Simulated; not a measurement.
MnV: levels along high-symmetry lines

```
Mn V
1.0
     2.90000    0.00000    0.00000
     0.00000    2.90000    0.00000
     0.00000    0.00000    2.90000
Mn V
1 1
Direct
  0.00000 0.00000 0.00000
  0.50000 0.50000 0.50000
```

Atom numbers follow the list: Mn1, V2.

The geometry is COD entry 1522977, unchecked; take it as a test cell.

All numbers below come from DFT, PBE, all-electron LAPW, scalar-relativistic.

Sampling and basis: a Γ-centred 11×11×11 k mesh, Fermi–Dirac smearing of 0.05 eV, basis error target 1 meV/atom, spin-polarised from start moments Mn1 4, V2 1.5 μB (the moments died away, and the run ended non-magnetic).

Points in fractions of the reciprocal vectors of this cell: Γ (0, 0, 0), X (0, 0.5, 0), M (0.5, 0.5, 0), R (0.5, 0.5, 0.5). The path joins them by straight lines in the order Γ–X–M–Γ–R–X–R–M; legs that retrace an earlier one aren't tabulated. Energies are in eV from the Fermi level.

Question: Metal or insulator at this level of theory?

Answer: No gap opens: metallic or semimetallic.

Question: Tabulate bands 12 to 17, counted from the lowest band of the run, along the path.

Answer: 
```json
{"k (1/Å)": "0.00", "point": "Γ", "band 12": "-0.81", "band 13": "-0.81", "band 14": "-0.81", "band 15": "1.22", "band 16": "1.22", "band 17": "2.61"}
{"k (1/Å)": "0.27", "point": "", "band 12": "-0.83", "band 13": "-0.83", "band 14": "-0.72", "band 15": "1.00", "band 16": "1.30", "band 17": "2.20"}
{"k (1/Å)": "0.54", "point": "", "band 12": "-0.84", "band 13": "-0.84", "band 14": "-0.44", "band 15": "0.38", "band 16": "1.35", "band 17": "1.35"}
{"k (1/Å)": "0.81", "point": "", "band 12": "-0.77", "band 13": "-0.77", "band 14": "-0.50", "band 15": "-0.07", "band 16": "0.56", "band 17": "0.56"}
{"k (1/Å)": "1.08", "point": "X", "band 12": "-1.26", "band 13": "-0.67", "band 14": "-0.67", "band 15": "0.15", "band 16": "0.19", "band 17": "0.19"}
{"k (1/Å)": "1.35", "point": "", "band 12": "-1.49", "band 13": "-1.00", "band 14": "-0.77", "band 15": "-0.11", "band 16": "0.38", "band 17": "1.16"}
{"k (1/Å)": "1.62", "point": "", "band 12": "-1.54", "band 13": "-1.47", "band 14": "-1.09", "band 15": "0.66", "band 16": "0.66", "band 17": "2.03"}
{"k (1/Å)": "1.90", "point": "", "band 12": "-2.04", "band 13": "-0.36", "band 14": "0.09", "band 15": "0.84", "band 16": "1.24", "band 17": "1.84"}
{"k (1/Å)": "2.17", "point": "M", "band 12": "-2.21", "band 13": "0.82", "band 14": "0.90", "band 15": "1.05", "band 16": "1.05", "band 17": "1.45"}
{"k (1/Å)": "2.55", "point": "", "band 12": "-1.73", "band 13": "-0.94", "band 14": "-0.39", "band 15": "0.78", "band 16": "1.17", "band 17": "1.43"}
{"k (1/Å)": "2.93", "point": "", "band 12": "-1.55", "band 13": "-1.13", "band 14": "-0.52", "band 15": "0.59", "band 16": "0.91", "band 17": "1.07"}
{"k (1/Å)": "3.32", "point": "", "band 12": "-1.04", "band 13": "-0.88", "band 14": "-0.45", "band 15": "1.00", "band 16": "1.24", "band 17": "1.65"}
{"k (1/Å)": "3.70", "point": "Γ", "band 12": "-0.81", "band 13": "-0.81", "band 14": "-0.81", "band 15": "1.22", "band 16": "1.22", "band 17": "2.61"}
{"k (1/Å)": "4.17", "point": "", "band 12": "-1.10", "band 13": "-1.10", "band 14": "-0.26", "band 15": "1.01", "band 16": "1.11", "band 17": "1.11"}
{"k (1/Å)": "4.64", "point": "", "band 12": "-1.86", "band 13": "-1.83", "band 14": "-1.83", "band 15": "1.20", "band 16": "1.20", "band 17": "1.66"}
{"k (1/Å)": "5.11", "point": "", "band 12": "-2.27", "band 13": "-1.87", "band 14": "-1.87", "band 15": "0.97", "band 16": "0.97", "band 17": "2.07"}
{"k (1/Å)": "5.57", "point": "R", "band 12": "-2.11", "band 13": "-2.11", "band 14": "-2.11", "band 15": "0.86", "band 16": "0.86", "band 17": "2.41"}
{"k (1/Å)": "5.96", "point": "", "band 12": "-2.16", "band 13": "-1.77", "band 14": "-1.66", "band 15": "0.91", "band 16": "0.94", "band 17": "2.06"}
{"k (1/Å)": "6.34", "point": "", "band 12": "-2.12", "band 13": "-1.57", "band 14": "-1.38", "band 15": "0.88", "band 16": "1.08", "band 17": "1.21"}
{"k (1/Å)": "6.72", "point": "", "band 12": "-1.78", "band 13": "-1.02", "band 14": "-1.01", "band 15": "0.14", "band 16": "0.48", "band 17": "1.20"}
{"k (1/Å)": "7.11", "point": "X", "band 12": "-1.26", "band 13": "-0.67", "band 14": "-0.67", "band 15": "0.15", "band 16": "0.19", "band 17": "0.19"}
{"k (1/Å)": "8.64", "point": "R", "band 12": "-2.11", "band 13": "-2.11", "band 14": "-2.11", "band 15": "0.86", "band 16": "0.86", "band 17": "2.41"}
{"k (1/Å)": "8.91", "point": "", "band 12": "-2.33", "band 13": "-1.62", "band 14": "-1.62", "band 15": "0.86", "band 16": "0.92", "band 17": "2.20"}
{"k (1/Å)": "9.18", "point": "", "band 12": "-2.34", "band 13": "-0.81", "band 14": "-0.81", "band 15": "0.84", "band 16": "0.95", "band 17": "1.82"}
{"k (1/Å)": "9.45", "point": "", "band 12": "-2.25", "band 13": "0.25", "band 14": "0.25", "band 15": "0.82", "band 16": "0.92", "band 17": "1.54"}
{"k (1/Å)": "9.72", "point": "M", "band 12": "-2.21", "band 13": "0.82", "band 14": "0.90", "band 15": "1.05", "band 16": "1.05", "band 17": "1.45"}
```

The run behind this (2 atoms in its input) took 45 s (wall time) on one thread (processor not recorded). The program was a development build.
